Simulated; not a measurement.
## NbH$_{2}$ (Fm-3m) under several functionals

Plane-wave DFT with scalar-relativistic PAW potentials. The same structure was relaxed (cell and atoms, symmetry kept) in separate runs at each level. No spin polarisation.

| level | cutoff (eV) | k mesh | V (Å³/atom) | a (Å) |
| --- | --- | --- | --- | --- |
| LDA | 420 | 16×16×16 | 7.570 | 4.495 |
| PBE+D3(BJ) | 420 | 16×16×16 | 7.621 | 4.505 |
| r2SCAN | 500 | 16×16×16 | 7.833 | 4.547 |
| PBE | 420 | 16×16×16 | 7.901 | 4.560 |

Task: Where does PBEsol (420 eV, k mesh 16×16×16) fall?

Result: V (Å³/atom) 7.685, a (Å) 4.518. Its volume is between those of PBE+D3(BJ) and r2SCAN. The usual order of volumes, LDA < PBEsol < PBE, holds here (7.570, 7.685, 7.901 Å³/atom). As a rule LDA overbinds; PBEsol, built on the gradient expansion of slowly varying densities, lies between LDA and PBE; PBE's stronger gradient term for exchange weakens bonds. Adding D3 to PBE changes the volume by -3.5 %; the term is attractive, so it pulls cells in. In metals the pairwise form ignores screening by the conduction electrons, so it can pull in too far. r2SCAN lies 0.9 % under PBE in volume.

Time and hardware: 5 timed runs behind this (inputs of 3 atoms) took 3.1 to 35 s of wall time each (median 11 s), on 1 to 4 threads of AMD EPYC 7R43 (Zen 3) or Arm Neoverse V1. The hosts were shared with other jobs. The program was a development build.
